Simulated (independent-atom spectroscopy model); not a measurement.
Microprobe k-ratios of Ta₅Si₃

Material: Ta₅Si₃, density 13.027 g/cm³ (from a cell in the Crystallography Open Database). k-ratios are calculated against notional pure-element standards by Monte Carlo with 8000 tracks; absorption is included, secondary fluorescence is not, and H to Be give no line.

Beam 20 keV at normal incidence, take-off angle 40°.

| line | mass share (%) | k-ratio | k / mass fraction | escaping fraction | mean depth (nm) |
| --- | --- | --- | --- | --- | --- |
| Ta Lα | 91.5 | 0.883 | 0.97 | 0.95 | 160 |
| Si Kα | 8.5 | 0.0748 | 0.88 | 0.57 | 230 |

Run: 0.50 s of CPU time on 1 thread of Intel(R) Xeon(R) Processor @ 2.60GHz (shared host), peak memory 0.87 GiB. The time includes the standards where they had not yet been cached.
